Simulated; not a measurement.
The system is AgI.

```
I Ag
1.0
     3.85500    0.00000    0.00000
     0.00000    3.85500    0.00000
     0.00000    0.00000    3.85500
I Ag
1 1
Direct
  0.50000 0.50000 0.50000
  0.00000 0.00000 0.00000
```

Measurements of this composition are mostly on another form, of space group No. 229.

Base run:

```yaml
Program: an electronic-structure code
Functional: PBE
Potentials_or_basis: all-electron LAPW, scalar-relativistic
Cutoff: 159 eV (chosen from the basis error)
Basis_error_allowed: 0.001 eV/atom
k_mesh: 7 × 7 × 7
Occupations: gaussian, width 0.05 eV
Spin: no spin polarisation
```

Its results: band gap on the k mesh none (metal or under the smearing width); pressure 0.0 GPa.

Question: The run is repeated on the same cell with these changes: functional from PBE to RPBE. What comes out?

Answer: Band gap on the k mesh 0.16 eV, indirect (least direct gap 1.05 eV); pressure 2.2 GPa.

RPBE binds less tightly than PBE, so the same cell stands under more pressure.

Caveats: spin-orbit coupling is left out, which moves the levels of the heavy elements (some runs); an odd mesh through Γ misses points on the zone boundary, where band edges often lie (some runs).

Wall time of the runs with 2 atoms in the input: PBE single point, 5.5 s; RPBE single point, 5.6 s. They ran on one thread of Arm Neoverse V2. The times give a sense of scale, and aren't a controlled comparison. The hosts were shared with other jobs. The program was a development build.
